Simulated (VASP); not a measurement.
Crystal: GaP.

```
Ga P
1.0
     3.84172    0.00000    0.00000
    -1.92086    3.32703    0.00000
     0.00000    0.00000    6.33293
Ga P
2 2
Direct
  0.33333 0.66667 0.00005
  0.66667 0.33333 0.50005
  0.33333 0.66667 0.37395
  0.66667 0.33333 0.87395
```

Measurements of this composition are mostly on another form, of space group No. 216.

Program: VASP 6.6.1. Alike in all runs: potentials or basis VASP PAW PBE potentials, release 64 (Ga_d, P); cell as given; cutoff (eV) 520; smearing gaussian 0.02 eV. Hardware: 1 thread of Intel(R) Xeon(R) 6975P-C (Granite Rapids) (shared host).

Problem. Order these runs on this cell by their wall time, lowest first.
A. task single point; level HSE06; spin off; k mesh 4 × 4 × 2; screening parameter 0.2 1/A; mesh quality coarse
B. task band structure; level PBE0; spin off; k mesh 6 × 6 × 4; exchange at q = 0 truncated; mesh quality not flagged
C. task single point; level HSE06; spin non-collinear, zero start, SOC; k mesh 4 × 4 × 2; screening parameter 0.2 1/A; mesh quality coarse

Solution. A (240 s), C (1200 s), B (12000 s).

Caveats: some runs use coarse meshes.
